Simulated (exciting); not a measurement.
# BeSe (F-43m) in exciting: notebook

One crystal, BeSe, is run at these levels: RPBE+D2, HTBS; tasks: optical spectrum, real-space fields.

All numbers are computed with exciting sodium; they aren't measurements. Logs are shortened: lines on timing, memory, paths and dates and some standing lists are left out, and cuts for length are marked.

## (1) The crystal as given

Symmetry: F-43m, No. 216, cubic system. The conventional cell has a = 5.070 Å, b = 5.070 Å, c = 5.070 Å, α = 90.00°, β = 90.00°, γ = 90.00°. Se (site symmetry -43m) is surrounded by 4 Be at 2.20 Å. Be (site symmetry -43m) is surrounded by 4 Se at 2.20 Å.

## (2) Optical spectrum, RPBE+D2

Contents of run_exciting.py:

```python
import subprocess
import xml.etree.ElementTree as ET
from ase.io import read
from ase.units import Bohr

atoms = read("BeSe.cif")
rmt = {'Se': 2.0, 'Be': 1.45}  # bohr
tasks = """
<groundstate do="fromscratch" ngridk="5 5 5" rgkmax="6" gmaxvr="14" lmaxapw="10" lmaxmat="10" lmaxvr="8" stype="Gaussian" swidth="0.00183747" nempty="28" ValenceRelativity="iora*" epsengy="1e-05" epspot="1e-05" maxscl="60" outputlevel="normal" vkloff="0.5 0.5 0.5">
  <libxc exchange="XC_GGA_X_RPBE" correlation="XC_GGA_C_PBE"/>
</groundstate>
<properties>
  <DFTD2/>
  <momentummatrix/>
  <dielmat intraband="false" wmax="0.8" wgrid="200" swidth="0.01" tevout="true">
    <epscomp>1 1</epscomp>
    <epscomp>2 2</epscomp>
    <epscomp>3 3</epscomp>
  </dielmat>
</properties>
"""

root = ET.Element("input")
ET.SubElement(root, "title").text = "BeSe"
structure = ET.SubElement(root, "structure", speciespath="./", tshift="false")
crystal = ET.SubElement(structure, "crystal", scale="1.0")
for vector in atoms.cell / Bohr:
    ET.SubElement(crystal, "basevect").text = " ".join(f"{x:.12f}" for x in vector)
symbols = atoms.get_chemical_symbols()
for element in dict.fromkeys(symbols):
    species = ET.SubElement(structure, "species", speciesfile=element + ".xml", rmt=str(rmt[element]))
    for symbol, position in zip(symbols, atoms.get_scaled_positions(wrap=False)):
        if symbol == element:
            ET.SubElement(species, "atom", coord=" ".join(f"{x:.12f}" for x in position))
root.extend(ET.fromstring("<tasks>" + tasks + "</tasks>"))
ET.indent(root)
ET.ElementTree(root).write("input.xml")
subprocess.run(["exciting_smp"], check=True)
```

Contents of BeSe.cif:

```cif
data_BeSe
_cell_length_a 3.58503138
_cell_length_b 3.58503138
_cell_length_c 3.58503138
_cell_angle_alpha 60.00000000
_cell_angle_beta 60.00000000
_cell_angle_gamma 60.00000000
_space_group_name_H-M_alt 'P1'
_space_group_name_Hall 'P 1'
_space_group_IT_number 1
loop_
_space_group_symop_operation_xyz
'x,y,z'
loop_
_atom_site_label
_atom_site_type_symbol
_atom_site_symmetry_multiplicity
_atom_site_Wyckoff_symbol
_atom_site_fract_x
_atom_site_fract_y
_atom_site_fract_z
_atom_site_occupancy
Se1 Se 1 a 0.7500000000 0.7500000000 0.7500000000 1
Be1 Be 1 a 0.0000000000 0.0000000000 0.0000000000 1
```

Potentials or basis: all-electron LAPW+lo, shipped species files, valence relativity iora*.

Command:

```sh
$ OMP_NUM_THREADS=1 python run_exciting.py
```

The log of the run:

```text
================================================================================
EXCITING SODIUM started
[... 10 lines left out ...]

 Lattice vectors (cartesian) :
      6.7747274607      0.0000000000      0.0000000000
      3.3873637304      5.8670860847      0.0000000000
      3.3873637304      1.9556953616      5.5315418084

 Reciprocal lattice vectors (cartesian) :
      0.9274447339     -0.5354604668     -0.3786277271
      0.0000000000      1.0709209336     -0.3786277271
      0.0000000000      0.0000000000      1.1358831814

 Unit cell volume                           :     219.8672216059
 Brillouin zone volume                      :       1.1281818710

 Species :    1 (Se)
     parameters loaded from                 :    Se.xml
     name                                   :    selenium
     nuclear charge                         :     -34.00000000
     electronic charge                      :      34.00000000
     atomic mass                            :  143935.27480000
     muffin-tin radius                      :       2.00000000
     # of radial points in muffin-tin       :     350

     atomic positions (lattice) :
       1 :   0.75000000  0.75000000  0.75000000

 Species :    2 (Be)
     parameters loaded from                 :    Be.xml
     name                                   :    beryllium
     nuclear charge                         :      -4.00000000
     electronic charge                      :       4.00000000
     atomic mass                            :   16428.20279000
     muffin-tin radius                      :       1.45000000
     # of radial points in muffin-tin       :     250

     atomic positions (lattice) :
       1 :   0.00000000  0.00000000  0.00000000

 Total number of atoms per unit cell        :       2

 Spin treatment                             :    spin-unpolarised

 Number of Bravais lattice symmetries       :      48
 Number of crystal symmetries               :      24

 k-point grid                               :       5    5    5
 k-point offset :       0.500000  0.500000  0.500000
 Total number of k-points                   :      35
 k-point set is reduced with crystal symmetries

 R^MT_min * |G+k|_max (rgkmax)              :       6.00000000
 Species with R^MT_min                      :       2 (Be)
 Maximum |G+k| for APW functions            :       4.13793103
 Maximum |G| for potential and density      :      14.00000000

 G-vector grid sizes                        :      32    32    32
 Total number of G-vectors                  :   10081

 Maximum angular momentum used for
     APW functions                          :      10
     computing H and O matrix elements      :      10
     potential and density                  :       8
     inner part of muffin-tin               :       2

 Total nuclear charge                       :     -38.00000000
 Total electronic charge                    :      38.00000000
 Total core charge                          :      20.00000000
 Total valence charge                       :      18.00000000

 Number of empty states                     :      28
 Total number of valence states             :      38

 Maximum Hamiltonian size                   :     288
 Maximum number of plane-waves              :     273
 Total number of local-orbitals             :      15

 Exchange-correlation type                  :     100
     libxc; exchange: Hammer, Hansen, and Norskov; correlation: Perdew, Burke & Ernzerhof (see libxc for references)

 Smearing scheme                            :    Gaussian
 Smearing width                             :       0.00183747

[... 17 lines left out ...]
+ SCF iteration number :    1                                                  +
++++++++++++++++++++++++++++++++++++++++++++++++++++++++++++++++++++++++++++++++
 Total energy                               :     -2446.32986220
 _______________________________________________________________
 Fermi energy                               :         0.22899132
 Kinetic energy                             :      2502.78699483
 Coulomb energy                             :     -4857.84064202
 Exchange energy                            :       -89.47331268
 Correlation energy                         :        -1.80290234

 DOS at Fermi energy (states/Ha/cell)       :         0.00000000

 Electron charges :
     core                                   :        20.00000000
     core leakage                           :         0.00742084
     valence                                :        18.00000000
     interstitial                           :         4.22875853
     charge in muffin-tin spheres :
                  atom     1    Se          :        31.35519992
                  atom     2    Be          :         2.41604155
     total charge in muffin-tins            :        33.77124147
     total charge                           :        38.00000000
[... 530 lines left out ...]
 Electron charges :
     core                                   :        20.00000000
     core leakage                           :         0.00748360
     valence                                :        18.00000000
     interstitial                           :         4.25677912
     charge in muffin-tin spheres :
                  atom     1    Se          :        31.35134405
                  atom     2    Be          :         2.39187683
     total charge in muffin-tins            :        33.74322088
     total charge                           :        38.00000000

 Estimated fundamental gap                  :         0.11831394
        valence-band maximum at    1      0.1000  0.1000  0.1000
     conduction-band minimum at   10      0.5000  0.5000  0.1000

 RMS change in effective potential (target) :  0.139554E-07  ( 0.100000E-04)
 Absolute change in total energy   (target) :  0.222906E-06  ( 0.100000E-04)
 Charge distance                   (target) :  0.683987E-09  ( 0.100000E-04)

++++++++++++++++++++++++++++++++++++++++++++++++++++++++++++++++++++++++++++++++
| Convergency criteria checked for the last 2 iterations                       +
| Convergence targets achieved. Performing final SCF iteration                 +
++++++++++++++++++++++++++++++++++++++++++++++++++++++++++++++++++++++++++++++++
 Total energy                               :     -2445.31646829
 _______________________________________________________________
 Fermi energy                               :         0.24159992
 Kinetic energy                             :      2503.38405242
 Coulomb energy                             :     -4857.44203761
 Exchange energy                            :       -89.45506980
 Correlation energy                         :        -1.80341331

 DOS at Fermi energy (states/Ha/cell)       :         0.00000000

 Electron charges :
     core                                   :        20.00000000
     core leakage                           :         0.00748360
     valence                                :        18.00000000
     interstitial                           :         4.25677912
     charge in muffin-tin spheres :
                  atom     1    Se          :        31.35134405
                  atom     2    Be          :         2.39187683
     total charge in muffin-tins            :        33.74322088
     total charge                           :        38.00000000

 Estimated fundamental gap                  :         0.11831394
        valence-band maximum at   35      0.9000  0.9000  0.9000
     conduction-band minimum at   10      0.5000  0.5000  0.1000

++++++++++++++++++++++++++++++++++++++++++++++++++++++++++++++++++++++++++++++++
[... 9 lines left out ...]
| EXCITING SODIUM stopped                                                      =
================================================================================
```

input.xml:

```text
<input>
  <title>BeSe</title>
  <structure speciespath="./" tshift="false">
    <crystal scale="1.0">
      <basevect>6.774727460731 0.000000000000 0.000000000000</basevect>
      <basevect>3.387363730366 5.867086084709 0.000000000000</basevect>
      <basevect>3.387363730366 1.955695361570 5.531541808404</basevect>
    </crystal>
    <species speciesfile="Se.xml" rmt="2.0">
      <atom coord="0.750000000000 0.750000000000 0.750000000000" />
    </species>
    <species speciesfile="Be.xml" rmt="1.45">
      <atom coord="0.000000000000 0.000000000000 0.000000000000" />
    </species>
  </structure>
  <groundstate do="fromscratch" ngridk="5 5 5" rgkmax="6" gmaxvr="14" lmaxapw="10" lmaxmat="10" lmaxvr="8" stype="Gaussian" swidth="0.00183747" nempty="28" ValenceRelativity="iora*" epsengy="1e-05" epspot="1e-05" maxscl="60" outputlevel="normal" vkloff="0.5 0.5 0.5">
    <libxc exchange="XC_GGA_X_RPBE" correlation="XC_GGA_C_PBE" />
  </groundstate>
  <properties>
    <DFTD2 />
    <momentummatrix />
    <dielmat intraband="false" wmax="0.8" wgrid="200" swidth="0.01" tevout="true">
      <epscomp>1 1</epscomp>
      <epscomp>2 2</epscomp>
      <epscomp>3 3</epscomp>
    </dielmat>
  </properties>
</input>
```

stdout:

```text
Info(writepmat):
  Momentum matrix elements written to file PMAT.OUT

Info(dielmat):
  Optical conductivity tensor written to SIGMA_11.OUT
  Dielectric tensor written to EPSILON_11.OUT
  Electron energy loss spectrum written to LOSS_11.OUT
  Output energy is in eV

  Optical conductivity tensor written to SIGMA_22.OUT
  Dielectric tensor written to EPSILON_22.OUT
  Electron energy loss spectrum written to LOSS_22.OUT
  Output energy is in eV

  Optical conductivity tensor written to SIGMA_33.OUT
  Dielectric tensor written to EPSILON_33.OUT
  Electron energy loss spectrum written to LOSS_33.OUT
  Output energy is in eV
```

Run time: 72 s. Hardware: 1 thread of Arm Neoverse V2, shared host; peak memory 0.34 GiB.

Results:

| Quantity | Value |
| --- | --- |
| All electrons inside the program's atomic spheres | Se 31.35; Be 2.39 (radii Se 2.0, Be 1.45 bohr) |
| Dispersion energy per atom | -0.184 eV |

Levels at points of the mesh, in eV from the Fermi level:
| k point | band 6 | band 7 | band 8 | band 9 | band 10 | band 11 | band 12 | band 13 |
| --- | --- | --- | --- | --- | --- | --- | --- | --- |
| (0.50, 0.50, 0.50) | -14.06 | -7.42 | -2.60 | -2.60 | 3.11 | 4.58 | 4.58 | 8.85 |

Dielectric function (mean over the directions given):
```csv
energy (eV),real part,imaginary part
0.33,6.40,0.02
0.76,6.45,0.05
1.31,6.59,0.09
1.74,6.76,0.13
2.29,7.08,0.19
2.83,7.54,0.28
3.27,8.07,0.39
3.81,9.04,0.64
4.25,10.27,1.04
4.79,12.84,2.73
5.33,15.42,7.70
5.77,11.18,13.68
6.31,5.45,17.97
6.75,1.89,12.44
7.29,-0.33,14.67
7.84,-5.27,9.98
8.27,-5.86,6.02
8.82,-3.26,3.87
9.36,-1.68,3.76
9.80,-2.71,4.75
10.34,-3.32,3.02
10.78,-2.57,2.08
11.32,-1.96,1.62
11.86,-1.19,1.57
12.30,-1.42,1.81
12.84,-1.45,1.38
13.28,-1.17,1.21
13.82,-1.10,1.06
14.37,-0.92,0.79
14.80,-0.71,0.71
15.35,-0.52,0.71
15.89,-0.60,0.66
16.33,-0.45,0.56
16.87,-0.35,0.49
17.31,-0.21,0.43
17.85,-0.18,0.51
18.39,-0.13,0.44
18.83,-0.15,0.46
19.37,-0.08,0.30
19.92,-0.02,0.30
```

Caveat: the dispersion energy is computed afterwards and isn't part of the total energy; spectra need much finer meshes, so this one isn't converged; independent-particle spectra lack excitons.

(Part 1 of 2 ends here.)
